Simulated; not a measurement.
**Li2O (Fm-3m): band structure**

The task is a band structure, for Li2O (Fm-3m).

All numbers are computed with an electronic-structure code, driven from Python. Level of theory: DFT PBE, plane waves, PAW.

**1. Starting point**

Symmetry: Fm-3m, No. 225, cubic system. Conventional cell: a = 4.610 Å, b = 4.610 Å, c = 4.610 Å, α = 90.00°, β = 90.00°, γ = 90.00°. Li (site symmetry -43m) has 4 O at 2.00 Å as nearest neighbours. O (site symmetry m-3m) is surrounded by 8 Li at 2.00 Å.

The script holds or builds the structure itself.

**2. The code**

li2o_bands.py

```python
# -*- coding: utf-8 -*-
"""Bands of Li2O along a path through the zone."""

import warnings

import dft as az
import matplotlib.pyplot as plt
import numpy as np


def main():
    warnings.simplefilter("ignore", az.DeckWarning)

    vectors = np.array([
        [0.0, 2.305, 2.305],
        [2.305, 0.0, 2.305],
        [2.305, 2.305, 0.0],
    ])
    crystal = (
        az.Lattice.of(vectors)
        .atom("Li", (0.25, 0.25, 0.25))
        .atom("Li", (0.75, 0.75, 0.75))
        .atom("O", (0.0, 0.0, 0.0))
    )

    # high-symmetry points in fractions of the reciprocal vectors
    path = [
        ("G", (0.0, 0.0, 0.0)),
        ("X", (0.5, 0.0, 0.5)),
        ("U", (0.625, 0.25, 0.625)),
    ]
    setup = (
        crystal.calculation()
        .eigensolver("davidson")
        .accuracy("low")
        .occupations("fixed")
        .kpoints(4)
        .functional("pbe")
        .scf(tolerance=1e-07)
        .pseudopotentials("paw")
        .basis(380)
        .band_structure([point for _, point in path], intervals=4)
    )
    out = setup.run(threads=1, pin="off")
    report = out.report

    for key in ("converged", "n_iterations", "n_electrons", "n_kpoints", "n_pw", "n_symmetry_ops", "free_energy_ev", "fermi_energy_ev"):
        print(f"{key:18s} {report[key]}")

    bands = out.band_structure()
    fermi = bands.fermi_energy_ev
    reciprocal = 2 * np.pi * np.linalg.inv(out.lattice.cell_ang).T
    steps = np.linalg.norm(np.diff(bands.kpoints_frac @ reciprocal, axis=0), axis=1)
    distance = np.concatenate([[0], np.cumsum(steps)])
    fig, ax = plt.subplots(figsize=(5, 4))
    for channel, colour in zip(bands.channels, ("C0", "C3")):
        ax.plot(distance, channel.eigenvalues_ev - fermi, colour, lw=1)
    ax.set_xticks(distance[::4], [label for label, _ in path])
    ax.set(ylim=(-4, 4), ylabel="E - E_F (eV)", xlim=(0, distance[-1]))
    ax.grid(axis="x")
    fig.savefig("bands.png", dpi=100)
    first = bands.channels[0].eigenvalues_ev - fermi
    near = np.argsort(np.abs(first.mean(axis=0)))[:4]
    for band in sorted(near):
        print(f"band {band + 1}: {first[:, band].min():.3f} to {first[:, band].max():.3f} eV")


if __name__ == "__main__":
    main()
```

**3. The input behind the calls**

The package turns the script's settings into the engine's input:

```yaml
crystal:
  lattice:
    - [0.0, 2.305, 2.305]
    - [2.305, 0.0, 2.305]
    - [2.305, 2.305, 0.0]
  atoms:
    - { symbol: Li, position: [0.25, 0.25, 0.25] }
    - { symbol: Li, position: [0.75, 0.75, 0.75] }
    - { symbol: O, position: [0.0, 0.0, 0.0] }
accuracy: low
basis:
  ecutwfc: 380.0
kpoints:
  mp_grid:
    grid: [4, 4, 4]
  band_path:
    path:
      - [0.0, 0.0, 0.0]
      - [0.5, 0.0, 0.5]
      - [0.625, 0.25, 0.625]
    npoints: 4
hamiltonian:
  xc: pbe
  pseudopotentials:
    kind: paw
scf:
  convergence:
    dr2_threshold: 1.0e-07
  occupations:
    method: fixed
  eigensolver:
    kind: davidson
```

**4. Launch**

Run with:

```bash
$ python li2o_bands.py
```

What it wrote:

```text
converged          True
n_iterations       6
n_electrons        12.0
n_kpoints          8
n_pw               411
n_symmetry_ops     48
free_energy_ev     -979.8346725523149
fermi_energy_ev    2.97832976617076
band 4: -2.027 to 0.000 eV
band 5: -1.589 to 0.000 eV
band 6: -1.392 to 0.000 eV
band 7: 5.000 to 6.582 eV
```

Wall time 2.1 s (1 thread, shared host).

Lines on the test bed's own set-up are left out of the output.

A comment line of the script is reworded here; the code is as run.

**5. Size and end state of the run**

From the engine's report, whether the script printed it or not:

```csv
item,value
SCF cycles in all,6
k-points solved,8
plane waves,411
bands,10
valence electrons,12
free energy (eV),-979.83467
Fermi level (eV),2.978
"lowest empty less highest filled level on the mesh, by band count (eV)",5.000
```

**6. The bands that the run computed**

The run's results hold a band table, bands.tsv.

bands.tsv at the labelled points (eV, zero at the valence-band top; the bands nearest the gap):

```
point  band 3  band 4  band 5  band 6  band 7  band 8  band 9  band 10
    Γ  -15.46    0.00    0.00    0.00    5.31   11.98   11.98    11.98
    X  -15.19   -1.61   -1.39   -1.39    5.00   13.60   13.60    14.80
    U  -15.18   -2.03   -1.52   -1.09    6.58   11.66   13.36    14.40
```

Highest filled and lowest empty level along the path:

```
distance (1/Å)  highest filled (eV)  lowest empty (eV)
          0.00                 0.00               5.31
          1.36                -1.39               5.00
          1.84                -1.09               6.58
```

**7. Outcome**

| quantity | value |
| --- | --- |
| free energy | -979.8347 eV (-326.6116 eV/atom) |
| gap on the path | 5.00 eV, indirect |
| valence top / conduction bottom | at Γ / at X |

What this shows: Along this path the gap is 5.00 eV and indirect, from the valence top at Γ to the conduction bottom at X. Semilocal functionals usually give gaps below the measured ones. The cutoff lies under the one recommended for these potentials. Under fixed occupations the level called the Fermi level is the highest filled one on the SCF mesh; off the mesh a filled band can lie a little above it. Energy and stress may still move on a finer k-point mesh. The zero of the levels is a convention of the potentials, so an absolute Fermi energy is no work function. Levels are Kohn-Sham eigenvalues on this mesh.
